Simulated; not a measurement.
**CdAg: a hydrostatic pressure series**

An exercise on one series of results from a longer session: the logs are not shown, and one member is left open.

Method: DFT PBE, scalar-relativistic, plane waves, PAW.

1 further run of the same task is left out (set aside as unsound or not needed).

### The structure to begin with

The structure is cubic, space group Pm-3m (No. 221). Conventional cell: a = 3.388 Å, b = 3.388 Å, c = 3.388 Å, α = 90.00°, β = 90.00°, γ = 90.00°. Cd (site symmetry m-3m) has 8 Ag at 2.93 Å as nearest neighbours. Ag (site symmetry m-3m) has 8 Cd at 2.93 Å as nearest neighbours.

Coordinates:

```xyz
2
Lattice="3.3879 0.0000 0.0000 0.0000 3.3879 0.0000 0.0000 0.0000 3.3879" Properties=species:S:1:pos:R:3 pbc="T T T"
Cd    1.6940    1.6940    1.6940
Ag    0.0000    0.0000    0.0000
```

This cell was relaxed beforehand with the same method: volume 19.44 Å³/atom, gap on the mesh none (metal).

The first run:

File input.yaml:

```yaml
crystal:
  lattice:
    - [3.3987006333, 0.0, 0.0]
    - [0.0, 3.3987006333, 0.0]
    - [0.0, 0.0, 3.3987006333]
  atoms:
    - { symbol: Cd, position: [0.5, 0.5, 0.5] }
    - { symbol: Ag, position: [0.0, 0.0, 0.0] }
basis:
  ecutwfc: 420
kpoints:
  mp_grid: { grid: [12, 12, 12] }
hamiltonian:
  xc: pbe
scf:
  occupations: { method: gaussian, width: 0.1 }
output:
  forces: true
  stress: true
  eigenvalues: true
relax:
  adjacent_minimum: "off"
  f_tol: 0.008
  max_steps: 50
  cell: { stress_tol: 0.08, p_target: -1.0 }
```

Launch:

```bash
$ dft run input.yaml --threads 1 --pin off --max-ram 1331MiB --backend cpu --events-out ev --progress --plain --runs-dir out
```

Steps of the session up to this table: Target pressure -1 GPa; Target pressure 1 GPa; 4 GPa; Target pressure 12 GPa; 25 GPa; Relaxing at 50 GPa; Target pressure 90 GPa.

One of the session's tables, all rows but one given; the rest of the session is left out.

Lengths are those of the vectors of the cell that was run:

| P (GPa) | V (Å³/atom) | a (Å) | b (Å) | c (Å) | ΔH (eV/atom) |
| --- | --- | --- | --- | --- | --- |
| -1 | 19.71 | 3.403 | 3.403 | 3.403 | -0.122 |
| 0 | 19.44 | 3.388 | 3.388 | 3.388 | 0.000 |
| 1 | 19.19 | 3.373 | 3.373 | 3.373 | 0.120 |
| 4 | 18.54 | 3.335 | 3.335 | 3.335 | 0.473 |
| 12 | 17.31 | 3.259 | 3.259 | 3.259 | 1.366 |
| 25 | ? | ? | ? | ? | ? |
| 50 | 14.48 | 3.071 | 3.071 | 3.071 | 5.077 |
| 90 | 13.06 | 2.967 | 2.967 | 2.967 | 8.500 |

Q: Estimate the row for P (GPa) = 25 from the others.

Worked estimate for «V (Å³/atom)». A straight line through the neighbours (12, 17.31) and (50, 14.48) gives 17.31 + (14.48 − 17.31) × (25 − 12) / (50 − 12) = 16.34; a parabola fitted to 4 rows on both sides gives 16.25.

As computed: V (Å³/atom): 16.00; a (Å): 3.175; b (Å): 3.175; c (Å): 3.175; ΔH (eV/atom): 2.710. In «V (Å³/atom)» the line misses by +0.34 and the parabola by +0.25.

ΔH is E + PV over the energy at zero pressure; a, b and c are the vectors of the computed cell. 

Caveats from the session: Other structures may take over in this range; these runs cannot find them.

Time and hardware: 7 of the runs behind this (inputs of 2 atoms) took 23 to 39 s of wall time each (median 24 s), on one thread (processor not recorded). The program was a development build.
